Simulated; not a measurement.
## Settings compared: CsCuO2

The command:

```bash
dft run input.yaml --threads 1 --pin off --max-ram 2560MiB --backend cpu --events-out ev --progress --plain --runs-dir out
```

The input file (plane waves):

```yaml
crystal:
  lattice:
    - [2.63279043, 6.14822133, 0.0]
    - [2.63279043, -6.14822133, 0.0]
    - [0.0, 0.0, -5.47741457]
  atoms:
    - { symbol: Cu, position: [0.0, 0.0, 0.75] }
    - { symbol: Cu, position: [0.0, 0.0, 0.25] }
    - { symbol: O, position: [0.103, 0.897, 0.0] }
    - { symbol: O, position: [0.897, 0.103, 0.5] }
    - { symbol: O, position: [0.897, 0.103, 0.0] }
    - { symbol: O, position: [0.103, 0.897, 0.5] }
    - { symbol: Cs, position: [0.319, 0.681, 0.75] }
    - { symbol: Cs, position: [0.681, 0.319, 0.25] }
kpoints:
  mp_grid: { grid: [4, 4, 4], shift: [0, 0, 0] }
magnetization:
  spin_polarized: true
scf:
  occupations: { method: gaussian, width: 0.0499 }
hamiltonian:
  pseudopotentials: { kind: paw }
  xc: r2scan
  hubbard:
    projectors: all-electron-ortho-atomic
    sites: [{ species: Cu, l: d, u_eff: 5.74 }]
basis:
  ecutwfc: 500
output:
  forces: true
  stress: true
  eigenvalues: true
```

Origin of the cell: a database entry, scaled a little.

Output of this run (shortened):

```
SCF iter   1: F=—  HF=-26904.387086 eV  Δρ=3.24e-2  dr2=6.78e0  dr2_τ=1.81e-2  dr2_m=0.00e0  M=0.000 μB ∫|m|=0.000 μB  defer=5
SCF iter   2: F=—  HF=-26903.565056 eV  Δρ=1.84e-2  dr2=2.47e0  dr2_τ=1.69e-2  dr2_m=0.00e0  M=0.000 μB ∫|m|=0.000 μB  defer=59
SCF iter   3: F=—  HF=-26903.257444 eV  Δρ=1.44e-2  dr2=1.43e0  dr2_τ=3.51e-3  dr2_m=0.00e0  M=0.000 μB ∫|m|=0.000 μB  defer=59
SCF iter   4: F=—  HF=-26899.625249 eV  Δρ=5.72e-2  dr2=1.73e0  dr2_τ=1.94e-1  dr2_m=3.66e0  M=4.000 μB ∫|m|=4.002 μB  defer=82
SCF iter   5: F=—  HF=-26901.961583 eV  Δρ=2.86e-2  dr2=4.13e-1  dr2_τ=5.13e-2  dr2_m=9.58e-1  M=1.351 μB ∫|m|=1.802 μB  defer=56
[… 10 lines left out …]
SCF iter  16: F=—  HF=-26904.141276 eV  Δρ=4.82e-5  dr2=1.40e-5  dr2_τ=8.05e-8  dr2_m=0.00e0  M=0.000 μB ∫|m|=0.000 μB  defer=56
SCF iter  17: F=—  HF=-26904.141281 eV  Δρ=7.84e-5  dr2=3.02e-5  dr2_τ=1.63e-7  dr2_m=0.00e0  M=0.000 μB ∫|m|=0.000 μB  defer=56  recentre
SCF iter  18: F=—  HF=-26904.141277 eV  Δρ=3.16e-6  dr2=1.07e-7  dr2_τ=3.09e-9  dr2_m=0.00e0  M=0.000 μB ∫|m|=0.000 μB  defer=56
SCF iter  19: F=—  HF=-26904.141278 eV  Δρ=5.12e-6  dr2=1.22e-7  dr2_τ=1.53e-10  dr2_m=0.00e0  M=0.000 μB ∫|m|=0.000 μB
SCF iter  20: F=-26904.141277 eV  HF=-26904.141278 eV  Δρ=8.95e-7  dr2=5.08e-9  dr2_τ=5.55e-11  dr2_m=0.00e0  M=0.000 μB ∫|m|=0.000 μB
SCF 1 converged in 20 iterations: F = -26904.141277 eV  dr2 = 5.08e-9
SCF converged after 20 iterations
Magnetization: 0.0000 μB (40.0000 up, 40.0000 down)
Absolute magnetization: 0.0000 μB (∫|ρ↑−ρ↓|)
Spin contamination: 0.0000 ħ² per cell (⟨S²⟩ above its minimum at these occupations)
Per-site moments (μB) at R_I (Å): [(0.0, 0.769424), (0.0, 0.769424), (0.0, 0.769424), (0.0, 0.769424), (0.0, 0.769424), (0.0, 0.769424), (0.0, 1.232653), (0.0, 1.232653)]
Free energy (F): -26904.141277 eV
Harris-Foulkes:  -26904.141278 eV  (|F-HF|=2.74e-9)
Internal energy: -26904.141277 eV  (E = F + TS)
E sigma→0 (E₀):  -26904.141277 eV
Fermi energy:    4.774203 eV
--- Per-component energies (eV) ---
  E_band       = -1429.732803
  E_kinetic    = 1575.573432
  E_local      = -17772.153321  (includes V_loc(G=0)·N_el)
  E_nonlocal   = 1021.619888
  E_hartree    = 7904.897528
  E_xc         = -785.349355
  E_vxc        = -947.039079  (∫ρ·V_xc dr)
  E_hubbard    = 2.950892  (on-site DFT+U / exact-exchange correction)
  E_vhub       = -47.209085  (the Hubbard potential's part of the band-sum identity)
  E_paw        = -14160.911445  (= ΣΔE_a)
  E_vpaw       = -1129.462519  (= ΣTr[D̂ρ^β])
  E_aug_tail   = 0.004141  (compensation charges beyond the density's cutoff)
  E_vtau       = 59.145733  (kinetic-family band-sum trace: ∫τ·v_τ [+ j·A + Jᵃ·Aᵃ] dr)
  E_ewald      = -4690.142816
  E_core_change = -0.630221  (= ΣΔE_core)
[… 8 lines left out …]
  atom   5  O     -0.000000     0.855290     0.073393
  atom   6  O      0.000000    -0.855290     0.073393
  atom   7  Cs     0.000000    -0.131129     0.000000
  atom   8  Cs    -0.000000     0.131129    -0.000000
  max |Σ_I F_I| component: 1.39e-16 eV/Å
--- Stress (GPa, compression-positive) ---
        0.315564      -0.000000      -0.000000
       -0.000000      -4.060694      -0.000000
       -0.000000      -0.000000      -3.212146
  P = ⅓ Tr σ = -2.3191 GPa (-23.191 kbar)
Occupation matrices written to <dir>
```

The same input was run again with these changes:

1. `scf.initial_density.chi_scale` default → 0.1; `scf.occupations.width` 0.0499 → default; `scf.occupations.method` gaussian → tetrahedron_uncorrected
2. `kpoints.mp_grid.shift` [0, 0, 0] → [0.5, 0.5, 0.5]; `hamiltonian.hubbard` { projectors: all-electron-ortho-atomic, sites: [{ species: Cu, l: d, u_eff: 5.74 }] } → { sites: [{ species: Cu, l: d, u_eff: 6.0 }], double_counting: amf }
3. `hamiltonian.hubbard` { projectors: all-electron-ortho-atomic, sites: [{ species: Cu, l: d, u_eff: 5.74 }] } → { sites: [{ species: Cu, l: d, u_eff: 8.0 }], double_counting: amf }; `crystal.symmetry` default → { detect: false }
4. `kpoints.mp_grid.grid` [4, 4, 4] → [6, 6, 6]; `basis.ecutwfc` 500 → "36.7 Ry"

```tsv
run	end	SCF iterations	P (GPa)	max force component (eV/Å)	moment (μB)	ΔE(σ→0) (meV/atom)
base	converged	20	-2.32	0.855	0.00	0
1	converged	20	-2.32	0.855	0.00	0.00
2	converged	25	-3.67	1.385	0.00	–
3	converged	25	-2.73	1.183	0.00	–
4	converged	20	-2.32	0.856	0.00	0.04
```

Energies are compared only where functional, datasets, charge and starting cell are the same.

Caveats of the base run: spin is on but no moment was typed.

Run 3: one start, so the magnetic state may not be the lowest.
Run 4: the cutoff lies below the datasets' advice.

The base run took 29 s of wall time on 1 CPU thread(s) of a shared host, from the program's own first density.
